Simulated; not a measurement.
**InGaAs2: Seebeck coefficient and carrier response**

These are results of an electronic-structure code, DFT LDA, scalar-relativistic, plane waves, PAW, not measurements. Settings: 420 eV plane-wave cutoff, Γ-centred 12×12×12 mesh, Fermi-Dirac smearing of 0.15 eV. No spin polarisation.

The cell, relaxed at this level:
```
In Ga As
1.0
     2.05579    1.18691    6.73981
    -2.05579    1.18691    6.73981
     0.00000   -2.37382    6.73981
In Ga As
1 1 2
Direct
  0.62424 0.62424 0.62424
  0.12510 0.12510 0.12510
  0.00536 0.00536 0.00536
  0.49530 0.49530 0.49530
```

Without a gap these results depend on the k mesh and the smearing.

Constant relaxation time and rigid bands. The levels are interpolated over the whole zone and filled by a Fermi function at the stated temperature, with the chemical potential set by the electron count. Seebeck coefficients of a few μV/K are small differences and uncertain even in sign.

Question: Give the Drude plasma energies, the density of states at the chemical potential and σ/τ at 300 K.

Answer:
```json
{
  "Plasma energy xx, yy, zz": "0.23, 0.23, 0.13 eV",
  "Density of states (thermally broadened)": "0.01 states/eV/cell",
  "Conductivity over τ, xx, yy, zz": "0.0, 0.0, 0.0 ×10²⁰ (Ω·m·s)⁻¹"
}
```

Question: And the Seebeck coefficient (μV/K)?

Answer:
| T (K) | Sxx | Syy | Szz |
| --- | --- | --- | --- |
| 300 | -20.8 | -20.8 | -47.1 |
| 600 | -18.5 | -18.5 | -15.8 |
| 900 | -30.7 | -30.7 | 20.0 |

Whether InGaAs2 exists in this form wasn't checked. The bands only touch here, so at this level the crystal is a zero-gap semiconductor or semimetal, not an ordinary metal; spin–orbit coupling, left out, can open or move such a gap.

Cost: 1 run of about 43 core-minutes, on Arm Neoverse V1 (shared hosts).